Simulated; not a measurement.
**Stress against strain in Li3Hg**

```yaml
crystal:
  lattice:
    - [0.00000, 3.28050, 3.28050]
    - [3.28050, 0.00000, 3.28050]
    - [3.28050, 3.28050, 0.00000]
  atoms:
    - { symbol: Li, position: [0.25000, 0.25000, 0.25000] }
    - { symbol: Li, position: [0.75000, 0.75000, 0.75000] }
    - { symbol: Li, position: [0.50000, 0.50000, 0.50000] }
    - { symbol: Hg, position: [0.00000, 0.00000, 0.00000] }
```

Atoms are numbered in the order listed.

The geometry is COD entry 1539517, unchecked; take it as a test cell. It is an old determination, and later ones may differ.

No spin–orbit coupling, which matters for the heavy atoms here.

All numbers below come from DFT, LDA, all-electron LAPW, scalar-relativistic.

Numerical set-up: a Γ-centred 10×10×10 k mesh, Fermi–Dirac smearing of 0.08 eV, basis error target 0.5 meV/atom, no spin polarisation.

The strain is applied along the Cartesian axes of the cell as listed (the other components stay zero). Fractional coordinates are held (clamped ions).

σ is the change of stress from the unstrained cell, whose pressure is -2.92 GPa (positive in compression); in σ tension is positive, so slopes are stress–strain coefficients at that pressure. In a metal the k mesh adds noise.

Only quantities that a quadratic follows smoothly over the whole series are listed; rougher ones are left out.

| εxx = εyy | σzz (GPa) | σxx (GPa) |
| --- | --- | --- |
| -0.0200 | -0.82 | -0.88 |
| -0.0100 | -0.38 | -0.42 |
| 0.0000 | 0.00 | 0.00 |
| 0.0200 | 0.65 | 0.71 |

Problem. Fit the series and read off the stiffness at zero strain.

Solution. Least-squares fits y = p0 + p1 x + p2 x² to the rows give σzz (GPa): p1 = 36.7, p2 = -220; σxx (GPa): p1 = 39.8, p2 = -210. So 2 C12 = 37 GPa and C11 + C12 = 40 GPa.

Problem. One run, at εxx = εyy = 0.0100, is withheld. Predict its row.

Solution. The fits give 0.35, 0.38; the run gave 0.34, 0.37.

Timing: 5 timed runs behind this (inputs of 4 atoms) took 13 to 34 s of wall time each (median 34 s), on one thread of Arm Neoverse V2 or Intel Xeon 6975P-C (Granite Rapids). Launch command: `dft run input.yaml --threads 1 --pin off --max-ram 4096MiB --backend cpu --events-out ev --progress --plain --runs-dir out`. The hosts were shared, and the program was a development build.
